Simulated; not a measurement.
**Ti$_{2}$O: how the energy converges with the cutoff**

Ti$_{2}$O, P-3m1, a = 2.919 Å, c = 4.713 Å. The structure is a COD entry; whether it is the stable form wasn't checked. The program: PBE, PAW, cutoff varied, Γ-centred 18×18×10 mesh on 3 atoms, Gaussian smearing 0.10 eV; no spin polarisation. Single points at one geometry, the cutoff alone changed; ΔE is the energy at zero smearing over the run at 850 eV (runs within 0.3 meV/atom of it are left out). The runs up to 380 eV lie under the cutoff recommended for these PAW datasets.

```tsv
cutoff (eV)	ΔE (meV/atom)
150	21637.55
200	5541.03
250	1309.39
300	247.33
350	37.49
380	12.54
420	3.75
460	1.70
520	0.95
600	?
```

Q: Assume ΔE falls exponentially with the cutoff, fit y = ln ΔE against x, the cutoff in eV, to the other rows, and predict the missing value.

A: y = 9.982, 8.620, 7.177, 5.511, 3.624, 2.529, 1.322, 0.531, -0.051. Means x = 336.7, y = 4.3606; Σ(Δx)² = 120200, ΣΔxΔy = -3541; the slope is their ratio. y = 14.28 − 0.02946 x, a factor of ten per 78 eV. At 600 eV this gives ΔE = 0.03 meV/atom. The run gave 0.51, a ratio of 0.06. Between neighbouring rows the decay runs from a factor of ten per 61 eV to one per 296 eV, so one exponential is only a rough guide. The fast fall gives way to a slow tail, so a fit to low cutoffs promises convergence too early.

Timing: 12 of the runs behind this (PBE single point; inputs of 3 atoms) took 11 to 66 s of wall time each (median 24 s), on one thread of Arm Neoverse V1 or Intel Xeon at 2.5 GHz (Skylake/Cascade Lake). Launch command: `dft run input.yaml --threads 1 --pin off --max-ram 2560MiB --backend cpu --events-out ev --progress --plain --runs-dir out`. The hosts were shared with other jobs. The program was a development build.
